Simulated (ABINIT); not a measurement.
A run of ABINIT 10.8.3 (patched build) is set up as follows.

Contents of run.abi:

```
# Pseudopotentials
pp_dirpath "./"
pseudos "Au.upf, In.upf"

# Structure
acell 3*1.0
rprim
     0.0000000000     6.1434996312     6.1434996312
     6.1434996312     0.0000000000     6.1434996312
     6.1434996312     6.1434996312     0.0000000000
ntypat 2
znucl 79 49
natom 3
typat 1 2 2
xred
     0.0000000000     0.0000000000     0.0000000000
     0.7500000000     0.7500000000     0.7500000000
     0.2500000000     0.2500000000     0.2500000000

# Plane-wave basis
ecut 41.0

# k points
kptopt 1
ngkpt 7 7 7
nshiftk 1
shiftk 0.0 0.0 0.0

# Exchange and correlation
ixc -116133

# Bands and occupations
nband 37
occopt 3
tsmear 0.00183747

# SCF cycle
nstep 100
tolvrs 1.0e-10

# Output
iomode 3
prtwf 0
prtden 0
prteig 0
prtebands 0
```

Potentials or basis: PseudoDojo NC SR PBEsol v0.4 stringent.

Run with:

```bash
$ abinit run.abi > log 2>&1
```

Task: What does it give for the pressure?

Result: 1.5 GPa.

Task: Predict the band gap on the k mesh.

Result: None (metal or under the smearing width).

Spin-orbit coupling is left out, which matters for the levels of Au.

The PBEsol single point behind this (3 atoms in its input) took 2.3 min on one thread of Intel Xeon 6975P-C (Granite Rapids). The host was shared with other jobs.
